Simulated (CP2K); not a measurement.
BiClO, 6 atoms in the cell. The structure is tetragonal, space group P4/nmm (No. 129). Conventional cell: a = 3.886 Å, b = 3.886 Å, c = 7.349 Å, α = 90.00°, β = 90.00°, γ = 90.00°. Bi (site symmetry 4mm) has 4 O at 2.31 Å as nearest neighbours. Around Cl (site symmetry 4mm) lie 5 Bi at 3.06 to 3.50 Å and 4 O at 3.24 Å and 4 Cl at 3.50 Å. O (site symmetry -4m2) has 4 Bi at 2.31 Å as nearest neighbours. 

```yaml
Program: CP2K 2026.2
Task: relaxation of cell and atoms
Functional: revPBE
Dispersion: D4
Potentials_or_basis: POTENTIAL_UZH Bi GTH-PBE-q5, Cl GTH-PBE-q7, O GTH-PBE-q6; TZVP-MOLOPT-PBE-GTH basis
Density_cutoff: 8163 eV
k_mesh: 7 × 7 × 4
Occupations: fermi-dirac, width 0.05 eV
Spin: no spin polarisation
SCF_solver: diagonalisation with k points
Quickstep_method: GPW
EPS_DEFAULT: 1.0E-10
EPS_SCF: 1.0E-6
MAX_SCF: 100
SCF_GUESS: ATOMIC
Mesh_centred_on_Gamma: yes
CHOLESKY: OFF
EPS_EIGVAL: 1.0E-7
MIXING_METHOD: BROYDEN_MIXING
MIXING_ALPHA: 0.4
NBUFFER: 8
NGRIDS: 4
EXTRAPOLATION: USE_PREV_P
Basis_sets: Bi TZVP-MOLOPT-PBE-GTH-q5, Cl TZVP-MOLOPT-PBE-GTH-q7, O TZVP-MOLOPT-PBE-GTH-q6
Potentials: Bi GTH-PBE-q5 of POTENTIAL_UZH, Cl GTH-PBE-q7 of POTENTIAL_UZH, O GTH-PBE-q6 of POTENTIAL_UZH
ADDED_MOS: "[18]"
Optimiser: BFGS
Most_steps: 40
KEEP_SPACE_GROUP: yes
Force_threshold_eV/A: 0.03 eV/Å
PRESSURE_TOLERANCE_bar: 200 bar
Target_pressure_GPa: 0 GPa
REL_CUTOFF_Ry: 60 Ry
MIXING_BETA_1/bohr: 1.5 1/bohr
CUTOFF_of_the_grids: 600 Ry
Cutoff_radius_of_the_dispersion_sum_A: 20
```

Potentials or basis: POTENTIAL_UZH Bi GTH-PBE-q5, Cl GTH-PBE-q7, O GTH-PBE-q6; TZVP-MOLOPT-PBE-GTH basis.

Launch:

```sh
$ OMP_NUM_THREADS=1 cp2k.psmp -i biclo_vcrelax.inp -o biclo_vcrelax.out
```

Hardware: 1 thread of Arm Neoverse V2 (shared host).

Q: Estimate the wall time of this run.

A: It took 15 min on 1 thread of Arm Neoverse V2, on a shared host, peak memory 0.62 GiB. Counts: scf iterations 348, k points 99, basis 102, bands 36, force evaluations 21, ion steps 21.
